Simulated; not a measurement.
Input and command of a plane-wave DFT calculation:

```yaml
crystal:
  lattice:
    - [1.8870190737, 1.0894709701, 6.2733191478]
    - [-1.8870190737, 1.0894709701, 6.2733191478]
    - [0.0, -2.1789419403, 6.2733191478]
  atoms:
    - { symbol: "Y", position: [0.2412645579, 0.2412645579, 0.2412645579] }
    - { symbol: "Y", position: [0.7587354421, 0.7587354421, 0.7587354421] }
    - { symbol: O, position: [0.1215333186, 0.1215333186, 0.1215333186] }
    - { symbol: O, position: [0.8784666814, 0.8784666814, 0.8784666814] }
    - { symbol: F, position: [0.3698547288, 0.3698547288, 0.3698547288] }
    - { symbol: F, position: [0.6301452712, 0.6301452712, 0.6301452712] }
basis:
  ecutwfc: 420
kpoints:
  mp_grid: { grid: [6, 6, 6] }
hamiltonian:
  xc: lda
scf:
  occupations: { method: fixed }
output:
  forces: true
  stress: true
  eigenvalues: true
relax:
  adjacent_minimum: "off"
  f_tol: 0.001
  max_steps: 60
  cell: { stress_tol: 0.01 }
```

```bash
dft run input.yaml --threads 2 --pin off --max-ram 7168MiB --backend cpu --events-out ev --progress --plain --runs-dir out
```

Processor: AMD EPYC 9R45 96-Core Processor (Zen 5), 2 threads, on a host shared with other jobs.

How long does it run, and how much memory does it take?

About 7 s on 2 threads of AMD EPYC 9R45 96-Core Processor (Zen 5) (shared host), peak memory 0.44 GiB. It solves 30 bands at 32 k points (the mesh reduced by the symmetry that the task leaves, which can be less than the crystal's) with about 1455 plane waves (on the last cell), in 62 SCF iterations over 11 ionic steps.
